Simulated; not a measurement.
**CsCl: input, output and frames of a trajectory**

All numbers below come from DFT PBE, scalar-relativistic, plane waves, PAW. Cutoff 420 eV, Γ-centred 1×1×1 k-points, Fermi–Dirac smearing of 0.02 eV. The mesh is coarse. No spin polarisation.

16 atoms, starting at 1.00 times the perfect crystal's volume (space group Fm-3m, the cell as given, not relaxed at this level); Langevin thermostat and barostat at 200 K (friction 0.05 fs⁻¹), target pressure 0 GPa; 93 steps of 3 fs. The run is short and not equilibrated. The steps keep the starting cell's plane waves.

Self-consistency was reached.

Command:
```bash
dft run input.yaml --threads 4 --pin off --max-ram 5120MiB --backend cpu --events-out ev --progress --plain --runs-dir out
```

Input:
```yaml
crystal:
  lattice:
    - [-7.02, 7.02, 0.0]
    - [-7.02, 0.0, 7.02]
    - [0.0, 7.02, 7.02]
  atoms:
    - { symbol: Cs, position: [0.0, 0.0, 0.0] }
    - { symbol: Cs, position: [0.5, 0.0, 0.0] }
    - { symbol: Cs, position: [0.0, 0.5, 0.0] }
    - { symbol: Cs, position: [0.0, 0.0, 0.5] }
    - { symbol: Cs, position: [0.5, 0.5, 0.0] }
    - { symbol: Cs, position: [0.5, 0.0, 0.5] }
    - { symbol: Cs, position: [0.0, 0.5, 0.5] }
    - { symbol: Cs, position: [0.5, 0.5, 0.5] }
    - { symbol: Cl, position: [0.75, 0.75, 0.75] }
    - { symbol: Cl, position: [0.25, 0.75, 0.75] }
    - { symbol: Cl, position: [0.75, 0.25, 0.75] }
    - { symbol: Cl, position: [0.75, 0.75, 0.25] }
    - { symbol: Cl, position: [0.25, 0.25, 0.75] }
    - { symbol: Cl, position: [0.25, 0.75, 0.25] }
    - { symbol: Cl, position: [0.75, 0.25, 0.25] }
    - { symbol: Cl, position: [0.25, 0.25, 0.25] }
basis:
  ecutwfc: 420
kpoints:
  mp_grid: { grid: [1, 1, 1], shift: [0.0, 0.0, 0.0] }
hamiltonian:
  xc: pbe
scf:
  occupations: { method: fermi_dirac, width: 0.02 }
  lower_state_search: "off"
  convergence: { dr2_threshold: 1.0e-07 }
output:
  forces: true
  stress: true
md:
  timestep: 3.0
  n_steps: 93
  ensemble: npt_langevin
  temperature: 200.0
  initial_velocities: maxwell_boltzmann
  seed: 67812
  friction: 0.05
  pressure: 0.0
```

Output (its end):
```
...
Fermi energy:    3.165082 eV
--- Per-component energies (eV) ---
  E_band       = -688.602254
  E_kinetic    = 2432.674714
  E_local      = -4536.384865  (includes V_loc(G=0)·N_el)
  E_nonlocal   = 468.074313
  E_hartree    = 1542.386487
  E_xc         = -2258.987779
  E_vxc        = -1996.997454  (∫ρ·V_xc dr)
  E_paw        = -45808.025888  (= ΣΔE_a)
  E_vpaw       = -140.743225  (= ΣTr[D̂ρ^β])
  E_aug_tail   = 0.000706  (compensation charges beyond the density's cutoff)
  E_ewald      = -5873.058660
  E_smearing   = -0.000000  (= −TS)
  E_closure    = 0.000000  (closes the sum)
  Σ components = -54033.320971   (vs F -54033.320971, Δ=0.00e0)
--- Forces (eV/Å), atoms counted from 1 ---
  atom   1  Cs    -0.03540285     0.05825417    -0.11025756
  atom   2  Cs    -0.07561481    -0.05361553    -0.08281106
  atom   3  Cs    -0.10570535    -0.11439429     0.01160285
  atom   4  Cs     0.18934749     0.00146242     0.35828003
  atom   5  Cs    -0.12974235     0.16500652     0.08179877
  atom   6  Cs    -0.09492404    -0.17585916     0.27161609
  atom   7  Cs    -0.03366279     0.09509195    -0.34376017
  atom   8  Cs     0.10432687     0.02513508    -0.03734435
  atom   9  Cl     0.04663772     0.14554547     0.44529854
  atom  10  Cl    -0.00387436    -0.00374514    -0.04937386
  atom  11  Cl    -0.09269762    -0.01673186     0.00354335
  atom  12  Cl    -0.08647010    -0.21597997    -0.18811984
  atom  13  Cl     0.08246001     0.19028208    -0.11646906
  atom  14  Cl     0.17128079    -0.11224752    -0.35685516
  atom  15  Cl     0.13143890    -0.08036476     0.11458495
  atom  16  Cl    -0.06739327     0.09216292    -0.00174177
  max |Σ_I F_I| component: 8.24e-6 eV/Å
--- Stress (GPa, compression-positive) ---
       -0.002878       0.004343      -0.006445
        0.004343      -0.007402      -0.026694
       -0.006445      -0.026694       0.228214
  P = ⅓ Tr σ = 0.0726 GPa (0.726 kbar)
--- MD trajectory: 93 steps, t = 0.0 → 279.0 fs ---
  final state: T = 277.5 K   F+E_penalty+E_count = -54033.32096165 eV   E_kin = 0.573856 eV
  conserved energy: peak-to-peak 3.714e-4 eV (2.321e-5 eV/atom) over 279.0 fs
  cell: V = 731.5050 Å³ at the end; means of 94 rows, the approach among them: V = 721.6176 Å³, P_inst = 0.0950 GPa
  mean static stress (GPa): xx 0.0194  yy 0.0011  zz 0.0883  yz -0.0140  xz -0.0051  xy 0.0013
  the result is of one more SCF, on plane waves selected at the last cell: its energy does not rank with the rows'
```

Frames along the run (Å, eV/Å; dE is the potential energy from the first frame):

```xyz
16
Lattice="-7.020 7.020 0.000 -7.020 0.000 7.020 0.000 7.020 7.020" Properties=species:S:1:pos:R:3:forces:R:3 pbc="T T T" time_fs=0.00 dE_eV=0.0000 T_K=188
Cs    0.000    0.000    0.000    0.000    0.000    0.000
Cs   -3.510    3.510    0.000    0.000    0.000    0.000
Cs   -3.510    0.000    3.510    0.000    0.000    0.000
Cs    0.000    3.510    3.510    0.000    0.000    0.000
Cs   -7.020    3.510    3.510    0.000    0.000    0.000
Cs   -3.510    7.020    3.510    0.000    0.000    0.000
Cs   -3.510    3.510    7.020    0.000    0.000    0.000
Cs   -7.020    7.020    7.020    0.000    0.000    0.000
Cl  -10.530   10.530   10.530    0.000    0.000    0.000
Cl   -7.020    7.020   10.530    0.000    0.000    0.000
Cl   -7.020   10.530    7.020    0.000    0.000    0.000
Cl  -10.530    7.020    7.020    0.000    0.000    0.000
Cl   -3.510    7.020    7.020    0.000    0.000    0.000
Cl   -7.020    3.510    7.020    0.000    0.000    0.000
Cl   -7.020    7.020    3.510    0.000    0.000    0.000
Cl   -3.510    3.510    3.510    0.000    0.000    0.000
16
Lattice="-7.028 7.028 0.000 -7.028 0.000 7.028 0.000 7.028 7.028" Properties=species:S:1:pos:R:3:forces:R:3 pbc="T T T" time_fs=21.00 dE_eV=0.0121 T_K=130
Cs    0.018    0.011    0.022   -0.042   -0.042   -0.002
Cs   -3.499    3.499   -0.005   -0.051   -0.006    0.017
Cs   -3.546   -0.008    3.513    0.034   -0.018   -0.035
Cs   -0.016    3.533    3.510   -0.002   -0.017    0.014
Cs   -6.995    3.523    3.538   -0.065   -0.001   -0.052
Cs   -3.508    7.034    3.504   -0.009   -0.013   -0.005
Cs   -3.545    3.505    7.030    0.048    0.012    0.024
Cs   -7.051    7.015    7.015    0.020    0.033    0.032
Cl  -10.564   10.533   10.577    0.037    0.003   -0.044
Cl   -7.038    7.036   10.543   -0.004    0.016    0.010
Cl   -7.020   10.542    6.961   -0.017    0.011    0.098
Cl  -10.546    7.043    6.990   -0.012   -0.033    0.041
Cl   -3.537    6.992    6.978    0.029    0.024    0.049
Cl   -7.061    3.496    7.046    0.028    0.008   -0.024
Cl   -7.026    7.041    3.575   -0.012   -0.022   -0.085
Cl   -3.543    3.471    3.543    0.020    0.043   -0.037
16
Lattice="-7.044 7.044 0.000 -7.044 0.000 7.044 0.000 7.044 7.044" Properties=species:S:1:pos:R:3:forces:R:3 pbc="T T T" time_fs=42.00 dE_eV=0.0259 T_K=163
Cs    0.030   -0.032    0.018   -0.074    0.006    0.019
Cs   -3.513    3.500   -0.001   -0.066    0.006    0.003
Cs   -3.537   -0.010    3.516    0.025   -0.035   -0.035
Cs   -0.024    3.545    3.515   -0.006   -0.021    0.037
Cs   -6.970    3.539    3.575   -0.132   -0.012   -0.062
Cs   -3.503    7.069    3.517   -0.010   -0.037    0.003
Cs   -3.579    3.500    7.027    0.054    0.046    0.061
Cs   -7.093    7.034    7.030    0.036    0.038    0.077
Cl  -10.644   10.499   10.601    0.095    0.092   -0.050
Cl   -7.036    7.061   10.581    0.000    0.019    0.017
Cl   -7.066   10.566    6.987   -0.018    0.015    0.108
Cl  -10.587    7.056    7.010   -0.016   -0.025    0.025
Cl   -3.580    7.060    7.004    0.062   -0.046    0.055
Cl   -7.106    3.511    7.099    0.045   -0.021   -0.062
Cl   -7.030    7.058    3.640   -0.029   -0.033   -0.155
Cl   -3.559    3.505    3.560    0.033    0.007   -0.042
16
Lattice="-7.075 7.075 0.000 -7.075 0.000 7.075 0.000 7.075 7.075" Properties=species:S:1:pos:R:3:forces:R:3 pbc="T T T" time_fs=63.00 dE_eV=0.0394 T_K=250
Cs    0.013   -0.075    0.044   -0.047    0.046    0.006
Cs   -3.542    3.518    0.003   -0.039    0.038    0.003
Cs   -3.540    0.004    3.521    0.022   -0.040   -0.006
Cs   -0.021    3.605    3.514    0.018   -0.059    0.055
Cs   -6.978    3.513    3.620   -0.129    0.036   -0.077
Cs   -3.495    7.114    3.546   -0.033   -0.032    0.001
Cs   -3.584    3.508    7.039    0.044    0.047    0.090
Cs   -7.133    7.060    7.013    0.041    0.051    0.121
Cl  -10.691   10.532   10.675    0.098    0.114   -0.092
Cl   -7.047    7.122   10.615   -0.009   -0.014    0.041
Cl   -7.089   10.577    7.023   -0.047    0.055    0.093
Cl  -10.643    7.067    7.041   -0.029    0.025    0.029
Cl   -3.596    7.169    7.090    0.071   -0.142   -0.001
Cl   -7.122    3.576    7.145    0.051   -0.087   -0.077
Cl   -7.057    7.075    3.649   -0.017   -0.021   -0.181
Cl   -3.541    3.563    3.564    0.006   -0.016   -0.004
16
Lattice="-7.131 7.131 0.000 -7.131 0.000 7.131 0.000 7.131 7.131" Properties=species:S:1:pos:R:3:forces:R:3 pbc="T T T" time_fs=87.00 dE_eV=0.0662 T_K=143
Cs    0.012   -0.087    0.078   -0.044    0.072   -0.014
Cs   -3.587    3.520    0.000    0.008    0.043    0.007
Cs   -3.515   -0.005    3.587   -0.042   -0.022   -0.036
Cs   -0.042    3.673    3.546    0.053   -0.079    0.090
Cs   -7.036    3.501    3.604   -0.074    0.072   -0.002
Cs   -3.486    7.195    3.556   -0.093   -0.056    0.035
Cs   -3.581    3.537    7.112   -0.005    0.043    0.086
Cs   -7.212    7.104    7.044    0.073    0.034    0.110
Cl  -10.796   10.616   10.715    0.125    0.118   -0.030
Cl   -7.144    7.182   10.734    0.048    0.004    0.020
Cl   -7.099   10.669    7.126   -0.082    0.026    0.075
Cl  -10.741    7.083    7.094   -0.007    0.050    0.036
Cl   -3.661    7.237    7.204    0.081   -0.152   -0.033
Cl   -7.169    3.598    7.293    0.036   -0.067   -0.191
Cl   -7.099    7.152    3.638   -0.021   -0.054   -0.104
Cl   -3.537    3.613    3.656   -0.055   -0.032   -0.047
16
Lattice="-7.139 7.139 0.000 -7.139 0.000 7.139 0.000 7.139 7.139" Properties=species:S:1:pos:R:3:forces:R:3 pbc="T T T" time_fs=108.00 dE_eV=0.1009 T_K=127
Cs    0.003   -0.076    0.089   -0.066    0.074   -0.004
Cs   -3.599    3.530    0.013    0.027   -0.026   -0.023
Cs   -3.513   -0.011    3.636   -0.062   -0.022   -0.081
Cs   -0.051    3.718    3.556    0.072   -0.135    0.058
Cs   -7.031    3.511    3.568   -0.067    0.048    0.036
Cs   -3.478    7.194    3.550   -0.145   -0.060    0.069
Cs   -3.566    3.542    7.134   -0.038    0.045    0.051
Cs   -7.243    7.113    7.039    0.102    0.004    0.143
Cl  -10.852   10.587   10.658    0.175    0.170    0.039
Cl   -7.207    7.150   10.764    0.126    0.102    0.014
Cl   -7.105   10.653    7.136   -0.073    0.047    0.088
Cl  -10.787    7.058    7.153    0.019    0.055   -0.023
Cl   -3.667    7.191    7.203    0.068   -0.095    0.008
Cl   -7.181    3.575    7.288    0.026   -0.044   -0.202
Cl   -7.134    7.197    3.673   -0.026   -0.102   -0.139
Cl   -3.497    3.615    3.642   -0.137   -0.062   -0.035
16
Lattice="-7.149 7.149 0.000 -7.149 0.000 7.149 0.000 7.149 7.149" Properties=species:S:1:pos:R:3:forces:R:3 pbc="T T T" time_fs=129.00 dE_eV=0.1188 T_K=198
Cs    0.016   -0.070    0.087   -0.099    0.077   -0.003
Cs   -3.614    3.529   -0.008    0.038   -0.064   -0.022
Cs   -3.527   -0.002    3.648   -0.069   -0.025   -0.081
Cs   -0.082    3.715    3.547    0.143   -0.114    0.065
Cs   -7.034    3.537    3.554   -0.055    0.017    0.082
Cs   -3.506    7.203    3.538   -0.090   -0.062    0.099
Cs   -3.544    3.576    7.174   -0.058    0.020    0.006
Cs   -7.268    7.095    7.039    0.107    0.024    0.188
Cl  -10.864   10.591   10.666    0.151    0.187    0.039
Cl   -7.188    7.158   10.823    0.092    0.095   -0.024
Cl   -7.108   10.686    7.236   -0.089    0.003   -0.003
Cl  -10.846    7.008    7.207    0.087    0.107   -0.081
Cl   -3.654    7.166    7.178    0.034   -0.077    0.043
Cl   -7.194    3.560    7.268    0.039   -0.017   -0.160
Cl   -7.152    7.215    3.708   -0.034   -0.092   -0.158
Cl   -3.455    3.624    3.614   -0.197   -0.080    0.010
16
Lattice="-7.136 7.136 0.000 -7.136 0.000 7.136 0.000 7.136 7.136" Properties=species:S:1:pos:R:3:forces:R:3 pbc="T T T" time_fs=150.00 dE_eV=0.1370 T_K=217
Cs    0.013   -0.115    0.081   -0.088    0.113    0.000
Cs   -3.616    3.516   -0.029    0.045   -0.086   -0.032
Cs   -3.514   -0.011    3.637   -0.070   -0.036   -0.080
Cs   -0.138    3.683    3.511    0.244   -0.066    0.121
Cs   -6.996    3.521    3.553   -0.074    0.032    0.101
Cs   -3.523    7.210    3.531   -0.059   -0.090    0.089
Cs   -3.544    3.579    7.169   -0.054   -0.005   -0.041
Cs   -7.254    7.072    7.043    0.102    0.038    0.194
Cl  -10.810   10.577   10.574    0.112    0.185    0.123
Cl   -7.167    7.180   10.798    0.070    0.031   -0.005
Cl   -7.110   10.658    7.269   -0.063    0.002   -0.058
Cl  -10.815    6.963    7.182    0.066    0.115   -0.065
Cl   -3.640    7.115    7.187    0.040   -0.035    0.009
Cl   -7.157    3.577    7.291    0.010   -0.056   -0.216
Cl   -7.113    7.228    3.718   -0.041   -0.099   -0.171
Cl   -3.445    3.578    3.556   -0.239   -0.043    0.031
16
Lattice="-7.141 7.141 0.000 -7.141 0.000 7.141 0.000 7.141 7.141" Properties=species:S:1:pos:R:3:forces:R:3 pbc="T T T" time_fs=171.00 dE_eV=0.1844 T_K=213
Cs    0.010   -0.156    0.092   -0.068    0.157   -0.018
Cs   -3.601    3.534   -0.033    0.021   -0.099   -0.059
Cs   -3.497   -0.047    3.614   -0.105   -0.025   -0.063
Cs   -0.171    3.646    3.493    0.274   -0.014    0.168
Cs   -7.000    3.494    3.566   -0.065    0.071    0.076
Cs   -3.528    7.231    3.512   -0.047   -0.109    0.108
Cs   -3.529    3.568    7.157   -0.072    0.015   -0.095
Cs   -7.269    7.084    7.059    0.135    0.058    0.168
Cl  -10.850   10.591   10.491    0.120    0.146    0.181
Cl   -7.134    7.229   10.810    0.003   -0.044    0.005
Cl   -7.082   10.692    7.258   -0.107   -0.029   -0.042
Cl  -10.790    6.983    7.177    0.024    0.130   -0.046
Cl   -3.631    7.141    7.238    0.041   -0.069   -0.071
Cl   -7.225    3.638    7.328    0.075   -0.092   -0.286
Cl   -7.150    7.230    3.700    0.021   -0.107   -0.133
Cl   -3.463    3.537    3.467   -0.251    0.010    0.107
16
Lattice="-7.159 7.159 0.000 -7.159 0.000 7.159 0.000 7.159 7.159" Properties=species:S:1:pos:R:3:forces:R:3 pbc="T T T" time_fs=192.00 dE_eV=0.2786 T_K=185
Cs    0.012   -0.160    0.078   -0.059    0.183   -0.001
Cs   -3.589    3.556   -0.031   -0.052   -0.089   -0.070
Cs   -3.527   -0.046    3.613   -0.084   -0.034   -0.043
Cs   -0.205    3.625    3.491    0.363    0.017    0.161
Cs   -7.007    3.471    3.573   -0.055    0.106    0.047
Cs   -3.530    7.267    3.488   -0.060   -0.168    0.168
Cs   -3.512    3.563    7.193   -0.084    0.055   -0.178
Cs   -7.298    7.126    7.079    0.182    0.056    0.130
Cl  -10.902   10.568   10.451    0.129    0.209    0.260
Cl   -7.151    7.240   10.839    0.005   -0.024    0.006
Cl   -7.117   10.767    7.220   -0.081   -0.065    0.023
Cl  -10.750    7.048    7.233   -0.064    0.100   -0.105
Cl   -3.631    7.191    7.304    0.036   -0.087   -0.103
Cl   -7.348    3.692    7.336    0.167   -0.103   -0.311
Cl   -7.207    7.288    3.689    0.047   -0.164   -0.108
Cl   -3.435    3.544    3.453   -0.390    0.008    0.124
16
Lattice="-7.150 7.150 0.000 -7.150 0.000 7.150 0.000 7.150 7.150" Properties=species:S:1:pos:R:3:forces:R:3 pbc="T T T" time_fs=216.00 dE_eV=0.2876 T_K=203
Cs    0.002   -0.120    0.070   -0.046    0.104    0.010
Cs   -3.598    3.551   -0.012   -0.095   -0.067   -0.072
Cs   -3.520   -0.039    3.610   -0.095   -0.052   -0.015
Cs   -0.205    3.581    3.445    0.345    0.034    0.204
Cs   -7.017    3.424    3.583   -0.061    0.185    0.010
Cs   -3.500    7.251    3.470   -0.102   -0.167    0.226
Cs   -3.501    3.533    7.217   -0.085    0.092   -0.309
Cs   -7.268    7.111    7.112    0.207    0.089    0.033
Cl  -10.796   10.575   10.412    0.072    0.169    0.401
Cl   -7.166    7.231   10.854    0.033   -0.075   -0.024
Cl   -7.178   10.740    7.128    0.037   -0.028    0.064
Cl  -10.664    7.127    7.266   -0.146   -0.016   -0.151
Cl   -3.598    7.138    7.314    0.011   -0.007   -0.120
Cl   -7.375    3.715    7.288    0.166   -0.140   -0.296
Cl   -7.255    7.263    3.625    0.122   -0.154   -0.031
Cl   -3.446    3.515    3.480   -0.363    0.034    0.067
16
Lattice="-7.157 7.157 0.000 -7.157 0.000 7.157 0.000 7.157 7.157" Properties=species:S:1:pos:R:3:forces:R:3 pbc="T T T" time_fs=237.00 dE_eV=0.3406 T_K=131
Cs   -0.025   -0.086    0.074   -0.023    0.038   -0.010
Cs   -3.616    3.550   -0.017   -0.076   -0.038   -0.048
Cs   -3.520   -0.010    3.621   -0.086   -0.085   -0.023
Cs   -0.202    3.560    3.395    0.371    0.034    0.358
Cs   -7.059    3.394    3.590   -0.029    0.218   -0.006
Cs   -3.503    7.248    3.481   -0.109   -0.159    0.189
Cs   -3.501    3.532    7.256   -0.069    0.123   -0.428
Cs   -7.256    7.112    7.151    0.190    0.114   -0.021
Cl  -10.794   10.597   10.402    0.084    0.124    0.533
Cl   -7.160    7.217   10.859    0.010   -0.066   -0.019
Cl   -7.185   10.729    7.107    0.074    0.015    0.097
Cl  -10.652    7.219    7.243   -0.166   -0.123   -0.097
Cl   -3.627    7.125    7.287    0.035    0.051   -0.102
Cl   -7.349    3.735    7.335    0.089   -0.166   -0.432
Cl   -7.257    7.245    3.584    0.129   -0.160    0.007
Cl   -3.420    3.470    3.523   -0.425    0.082    0.001
16
Lattice="-7.155 7.155 0.000 -7.155 0.000 7.155 0.000 7.155 7.155" Properties=species:S:1:pos:R:3:forces:R:3 pbc="T T T" time_fs=258.00 dE_eV=0.3499 T_K=230
Cs   -0.027   -0.076    0.115   -0.035    0.026   -0.079
Cs   -3.640    3.551   -0.002   -0.057   -0.045   -0.063
Cs   -3.529   -0.024    3.631   -0.077   -0.100    0.001
Cs   -0.204    3.554    3.360    0.315    0.016    0.431
Cs   -7.047    3.370    3.567   -0.055    0.190    0.015
Cs   -3.508    7.231    3.463   -0.111   -0.148    0.210
Cs   -3.487    3.540    7.234   -0.074    0.135   -0.380
Cs   -7.235    7.122    7.157    0.123    0.083   -0.035
Cl  -10.812   10.578   10.397    0.086    0.120    0.520
Cl   -7.182    7.156   10.865    0.017   -0.014   -0.023
Cl   -7.170   10.715    7.098    0.073    0.018    0.097
Cl  -10.702    7.287    7.251   -0.101   -0.209   -0.116
Cl   -3.686    7.055    7.340    0.064    0.129   -0.131
Cl   -7.370    3.729    7.335    0.062   -0.148   -0.492
Cl   -7.238    7.208    3.542    0.101   -0.143    0.073
Cl   -3.471    3.446    3.544   -0.330    0.090   -0.030
16
Lattice="-7.151 7.151 0.000 -7.151 0.000 7.151 0.000 7.151 7.151" Properties=species:S:1:pos:R:3:forces:R:3 pbc="T T T" time_fs=279.00 dE_eV=0.3414 T_K=278
Cs   -0.036   -0.099    0.137   -0.035    0.058   -0.110
Cs   -3.628    3.559    0.005   -0.076   -0.054   -0.083
Cs   -3.540   -0.021    3.639   -0.106   -0.114    0.012
Cs   -0.191    3.550    3.360    0.189    0.001    0.358
Cs   -7.018    3.355    3.530   -0.130    0.165    0.082
Cs   -3.524    7.224    3.455   -0.095   -0.176    0.272
Cs   -3.503    3.559    7.246   -0.034    0.095   -0.344
Cs   -7.234    7.149    7.161    0.104    0.025   -0.037
Cl  -10.821   10.547   10.433    0.047    0.146    0.445
Cl   -7.177    7.100   10.900   -0.004   -0.004   -0.049
Cl   -7.051   10.728    7.182   -0.093   -0.017    0.004
Cl  -10.709    7.321    7.300   -0.086   -0.216   -0.188
Cl   -3.734    6.966    7.344    0.082    0.190   -0.116
Cl   -7.452    3.713    7.292    0.171   -0.112   -0.357
Cl   -7.289    7.163    3.530    0.131   -0.080    0.115
Cl   -3.595    3.437    3.539   -0.067    0.092   -0.002
```

Wall time of the runs with 16 atoms in the input: PBE single point, 1.9 s; PBE dynamics run, 2 min. They ran on 4 threads (processor not recorded). Each time covers all that its run computed. The program was a development build.
